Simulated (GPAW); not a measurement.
# GeI2 (P-3m1) in GPAW: a series of runs, part 2 of 2

GPAW 26.7.0. Earlier steps stand in the parts before.

**3. Band structure, PBE, spin-orbit coupling, no magnetisation**

The input, run.py:

```python
import numpy as np
from ase.dft.bandgap import bandgap
from ase.io import read, write
from ase.units import GPa
from gpaw import GPAW, PW
from gpaw.spinorbit import soc_eigenstates

atoms = read('GeI2.xyz')

calc = GPAW(mode=PW(600),
            xc='PBE',
            kpts={'size': (6, 6, 3), 'gamma': True},
            occupations={'name': 'fermi-dirac', 'width': 0.05},
            nbands=19,
            convergence={'density': 1e-05, 'energy': 1e-05},
            maxiter=150,
            txt='gpaw.txt')
atoms.calc = calc
energy = atoms.get_potential_energy()
forces = atoms.get_forces()
stress = atoms.get_stress()
calc.write('gs.gpw')
write('result.traj', atoms)
print(f'Energy: {energy:.6f} eV')
print('Forces (eV/A):')
print(forces.round(4))
print('Stress (GPa):', (stress / GPa).round(3))
print('Fermi level:', round(calc.get_fermi_level(), 4), 'eV')
print(f'Gap: {bandgap(calc)[0]:.4f} eV, direct: {bandgap(calc, direct=True)[0]:.4f} eV')

path = atoms.cell.bandpath('GMKGALHA,LM,KH', npoints=100, eps=1e-4)
bs_calc = calc.fixed_density(kpts=path, symmetry='off', nbands=36,
                             convergence={'bands': 'CBM+6.0', 'eigenstates': 1e-6}, txt='bands.txt')
bs = bs_calc.band_structure()
bs.write('bs.json')
print(f'Gap on the path: {bandgap(bs_calc)[0]:.4f} eV')

soc = soc_eigenstates(bs_calc, theta=0, phi=0)
np.savetxt('soc_bands.dat', soc.eigenvalues(), fmt='%.4f')
mesh = soc_eigenstates('gs.gpw', theta=0, phi=0)
np.savetxt('soc_mesh.dat', mesh.eigenvalues(), fmt='%.4f')
print('Fermi level with spin-orbit coupling:', round(mesh.fermi_level, 4), 'eV')
```

The input, GeI2.xyz:

```xyz
3
Lattice="4.1300000000 0.0000000000 0.0000000000 -2.0650000000 3.5766849176 0.0000000000 0.0000000000 0.0000000000 6.7900000000" Properties=species:S:1:pos:R:3 pbc="T T T"
I      2.0650000002      1.1922283057      5.0925000000
I     -0.0000000002      2.3844566119      1.6975000000
Ge     0.0000000000      0.0000000000      0.0000000000
```

Potentials or basis: GPAW PAW data sets (gpaw-data 1.2.1), pw.

On the command line:

```sh
> OMP_NUM_THREADS=1 python run.py
```

gpaw.txt:

```text
__  _  _
 | _ |_)|_||  |
 |__||  | ||/\| - 26.7.0

Input parameters:
  mode=PW(ecut=600.0),
  convergence={'density': 1e-05, 'energy': 1e-05},
  kpts=MonkhorstPack(size=(6, 6, 3), gamma=True),
  maxiter=150,
  nbands=19,
  occupations=Occupations(name='fermi-dirac', width=0.05),
  xc=XC(name='PBE')

Diagonalizing LCAO Hamiltonian
Converting LCAO to pw mode

             I

         I

       Ge

Atoms  # Å, Bohr magnetons
|   | symbol |         x |        y |        z |    initial magnetic moments |
|---|--------|-----------|----------|----------|-----------------------------|
| 0 |      I |  2.065000 | 1.192228 | 5.092500 | ( 0.0000,  0.0000,  0.0000) |
| 1 |      I | -0.000000 | 2.384457 | 1.697500 | ( 0.0000,  0.0000,  0.0000) |
| 2 |     Ge |  0.000000 | 0.000000 | 0.000000 | ( 0.0000,  0.0000,  0.0000) |

Unit cell  # Å
| periodic |         x |        y |        z |  lengths |     angles |
|----------|-----------|----------|----------|----------|------------|
|      yes |  4.130000 | 0.000000 | 0.000000 | 4.130000 |  90.000000 |
|      yes | -2.065000 | 3.576685 | 0.000000 | 4.130000 |  90.000000 |
|      yes |  0.000000 | 0.000000 | 6.790000 | 6.790000 | 120.000000 |

Number of symmetries: 12
Symmetry operations  # r_c * U_cc + t_c -> r_c
|    | kind |            matrix            |
|----|------|------------------------------|
|  0 |  σ   |  1, 1, 0,  0,-1, 0,  0, 0, 1 |
|  1 |  S6  |  1, 1, 0, -1, 0, 0,  0, 0,-1 |
|  2 |  E   |  1, 0, 0,  0, 1, 0,  0, 0, 1 |
|  3 |  C2  |  1, 0, 0, -1,-1, 0,  0, 0,-1 |
|  4 |  C2  |  0, 1, 0,  1, 0, 0,  0, 0,-1 |
|  5 |  C3  |  0, 1, 0, -1,-1, 0,  0, 0, 1 |
|  6 |  S6  |  0,-1, 0,  1, 1, 0,  0, 0,-1 |
|  7 |  σ   |  0,-1, 0, -1, 0, 0,  0, 0, 1 |
|  8 |  σ   | -1, 0, 0,  1, 1, 0,  0, 0, 1 |
|  9 |  i   | -1, 0, 0,  0,-1, 0,  0, 0,-1 |
| 10 |  C3  | -1,-1, 0,  1, 0, 0,  0, 0, 1 |
| 11 |  C2  | -1,-1, 0,  0, 1, 0,  0, 0,-1 |

BZ-sampling:
  Number of BZ points: 108
  Number of IBZ points: 17

  Monkhorst-Pack size: [6, 6, 3]
  Monkhorst-Pack shift: [0.08333333333333333, 0.08333333333333333, 0.0]

K-points  # in reciprocal-cell coordinates
|     |                                coordinates |     weight |
|-----|--------------------------------------------|------------|
|   0 | (  0.00000000,   0.00000000,   0.00000000) | 0.00925926 |
|   1 | (  0.00000000,   0.00000000,   0.33333333) | 0.01851852 |
|   2 | (  0.16666667,   0.00000000,  -0.33333333) | 0.05555556 |
|   3 | (  0.16666667,   0.00000000,   0.00000000) | 0.05555556 |
|   4 | (  0.16666667,   0.00000000,   0.33333333) | 0.05555556 |
|   5 | (  0.33333333,  -0.16666667,   0.00000000) | 0.05555556 |
|   6 | (  0.33333333,  -0.16666667,   0.33333333) | 0.11111111 |
|   7 | (  0.33333333,   0.00000000,  -0.33333333) | 0.05555556 |
|   8 | (  0.33333333,   0.00000000,   0.00000000) | 0.05555556 |
|   9 | (  0.33333333,   0.00000000,   0.33333333) | 0.05555556 |
| ... |                                            |            |
|  16 | (  0.50000000,   0.50000000,   0.33333333) | 0.05555556 |

Plane wave coefficients: 3386
Cutoff: 600.0 eV

Spin-components: 1 (collinear spins)
Bands:           19
Projectors:      15
Spin-degeneracy: 2
Datatype:        complex128

Parallelization:
  kpt:    1
  domain: 1
  band:   1

Density:
  Valence electrons: 18.0
  Components: 1
  Grid points: [24 24 40]
  Charge: 0.0  # |e|

Potential:
  Grid points: [24 24 40]

species:
  I:
    name:    Iodine
    Z:       53.0
    valence: 7
    core:    46
    charge:  0.0  # [|e|]
    compensation charges:
      type: gauss
      rc: 0.37  # [Å]
      lmax: 2
    cutoffs:
      filter: 2.06  # [Å]
      core: 2.90  # [Å]
    projectors
    | kind |    occ | energy [eV] | rcut [Å] |
    |------|--------|-------------|----------|
    |   5s |  2.000 |     -17.382 |    1.164 |
    |   5p |  5.000 |      -7.088 |    1.164 |
    |    s |        |       9.829 |    1.164 |
    |    p |        |      20.123 |    1.164 |
    |    d |        |       0.000 |    1.164 |

    Using partial waves for I as LCAO basis

  Ge:
    name:    Germanium
    Z:       32.0
    valence: 4
    core:    28
    charge:  0.0  # [|e|]
    compensation charges:
      type: gauss
      rc: 0.32  # [Å]
      lmax: 2
    cutoffs:
      filter: 1.77  # [Å]
      core: 3.42  # [Å]
    projectors
    | kind |    occ | energy [eV] | rcut [Å] |
    |------|--------|-------------|----------|
    |   4s |  2.000 |     -11.726 |    1.005 |
    |   4p |  2.000 |      -3.896 |    1.005 |
    |    s |        |      15.485 |    1.005 |
    |    p |        |      23.315 |    1.005 |
    |    d |        |       0.000 |    1.005 |

    Using partial waves for Ge as LCAO basis

Reference energy: -444179.229185  # eV

eigensolver:
  PPCG
  Converge bands: occupied
  niter=2

density mixing:
  MSR1-Mixer
  Pratt-step length: 0.05
  Maximum mixing coefficient: 0.75
  Old densities: 10
  SVD Regularization: 0.005
  Good broyden scale: 1.0
  Trust region scale: 1.0
  Backstep threshold: 4.0
  History deletion threshold: 6.0
  Fourier metric: weight=20.0, sigma=0.015

occupation numbers:
  Fermi-Dirac:
    width: 0.0500  # eV

poisson solver:
  ecut: 4800.0  # eV

xc functional:
  name: PBE with 2 nearest neighbor stencil

convergence criteria:
[... 6 lines left out ...]
|iter     | |      energy | eigst |  dens |
|---------|-|-------------|-------|-------|
|iter:   1| |   -8.417536 | -0.75 |       |
|iter:   2| |   -8.413951 | -2.84 | -1.41 |
|iter:   3| |   -8.401924 | -3.26 | -1.45 |
|iter:   4| |   -8.401377 | -3.78 | -1.88 |
|iter:   5| |   -8.401430 | -5.05 | -2.55 |
|iter:   6| |   -8.401478c| -5.70 | -2.83 |
|iter:   7| |   -8.401486c| -6.77 | -3.42 |
|iter:   8| |   -8.401487c| -7.99c| -4.17 |
|iter:   9| |   -8.401487c| -8.08c| -4.87 |
|iter:  10| |   -8.401487c| -8.80c| -5.46c|

Converged in 10 steps
Energy contributions relative to reference atoms: (reference = -444179.229185)

Energy contributions:
  Kinetic:          23.754877
  Coulomb:         -22.386358
  Zero:             -0.037431
  External:          0.000000
  Xc:               -9.732575
  Entropy:          -0.000000
  Spinorbit:         0.000000
  ----------------------------
  Free energy:      -8.401487
  Extrapolated:     -8.401487

dipole moment: (-6.794585, -11.768566, -22.341516)  # |e|*Ang

Fermi level: 5.036
Eigenvalues  # (at kpt = [0.000, 0.000, 0.000])
| band index |      eig [eV] | occ [0-2] |
|------------|---------------|-----------|
|          0 |        -9.389 |     2.000 |
|          1 |        -8.293 |     2.000 |
|          2 |        -3.060 |     2.000 |
|          3 |         2.631 |     2.000 |
|          4 |         2.631 |     2.000 |
|          5 |         2.777 |     2.000 |
[... 9 lines left out ...]
|         15 |        11.536 |     0.000 |
|         16 |        11.816 |     0.000 |
|        ... |               |           |
|         18 |        12.786 |     0.000 |

Gap: 1.941 eV
Transition (v -> c):
  (s=0, k=4, n=8, [0.17, 0.00, 0.33]) -> (s=0, k=1, n=9, [0.00, 0.00, 0.33])
Direct/indirect transitions are different
Direct gap: 2.153 eV
Transition at: (s=0, k=1, n=8, [0.00, 0.00, 0.33])

Forces  # eV/Ang
|        x |        y |        z |
|----------|----------|----------|
|  0.00000 | -0.00000 | -0.48111 |  # I    0
| -0.00000 |  0.00000 |  0.48111 |  # I    1
| -0.00000 |  0.00000 |  0.00000 |  # Ge   2

Stress tensor  # eV/Ang^3
|         x |         y |         z |
|-----------|-----------|-----------|
| -0.026055 |  0.000000 |  0.000000 |
|  0.000000 | -0.026055 |  0.000000 |
|  0.000000 |  0.000000 | -0.025151 |

# Writing to gs.gpw (mode='')
```

bands.txt:

```text
Diagonalizing LCAO Hamiltonian
Converting LCAO to pw mode
convergence criteria:
- Maximum integral of absolute [eigenst]ate change: 1e-06 eV^2 / valence electron
maximum number of iterations: 150

SCF iterations
|iter     | |      energy | eigst |  dens |
|---------|-|-------------|-------|-------|
|iter:   1| |             | +0.60 |       |
[... 105 lines left out ...]
         [0.33333333, 0.33333333, 0.0625    ],
         [0.33333333, 0.33333333, 0.125     ],
         [0.33333333, 0.33333333, 0.1875    ],
         [0.33333333, 0.33333333, 0.25      ],
         [0.33333333, 0.33333333, 0.3125    ],
         [0.33333333, 0.33333333, 0.375     ],
         [0.33333333, 0.33333333, 0.4375    ],
         [0.33333333, 0.33333333, 0.5       ]])),
  maxiter=150,
  nbands=36,
  occupations=Occupations(name='fermi-dirac', width=0.05),
  symmetry=Symmetry(point_group=False, time_reversal=False),
  xc=XC(name='PBE')
```

Wall time 2.3 min (1 thread of Arm Neoverse V1, shared host); peak memory 0.5 GiB.

What came out:

* Free energy: -8.4015 eV
* Pressure: 4.1 GPa
* Largest force: 0.481 eV/Å
* Band gap on the k mesh: 1.79 eV, indirect (least direct gap 1.95 eV)
* Band gap along the path: 1.74 eV, indirect (least direct gap 1.76 eV)

Forces in eV/Å, atoms in the order of the input:
```
I    0.000  0.000 -0.481
I    0.000  0.000  0.481
Ge   0.000  0.000  0.000
```

Stress tensor (GPa, compression positive):
```
4.17 0.00 0.00
0.00 4.17 0.00
0.00 0.00 4.03
```

Levels at the corners of the path, in eV from the valence-band top:
```
point  band 16  band 17  band 18  band 19  band 20  band 21
    Γ    -1.04    -0.99    -0.99     1.91     1.91     2.46
    M    -1.40    -0.71    -0.71     2.33     2.33     3.17
    K    -2.31    -0.89    -0.89     4.07     4.07     4.08
    Γ    -1.04    -0.99    -0.99     1.91     1.91     2.46
    A    -0.85    -0.02    -0.02     1.74     1.74     2.25
    L    -1.50    -1.14    -1.14     2.81     2.81     3.02
    H    -1.44    -0.20    -0.20     2.87     2.87     2.91
    A    -0.85    -0.02    -0.02     1.74     1.74     2.25
    L    -1.50    -1.14    -1.14     2.81     2.81     3.02
    M    -1.40    -0.71    -0.71     2.33     2.33     3.17
    K    -2.31    -0.89    -0.89     4.07     4.07     4.08
    H    -1.44    -0.20    -0.20     2.87     2.87     2.91
```

Caveat: spin-orbit coupling was added after a scalar SCF, so levels and gaps hold it while energy, forces, pressure and moments don't; this program's spin-orbit splittings come out too wide for heavy elements; the cell's inner coordinates are idealised or old, which leaves forces on the atoms; this functional lacks dispersion, which binds the layers, so the pressure and a relaxed spacing across them are unreliable.
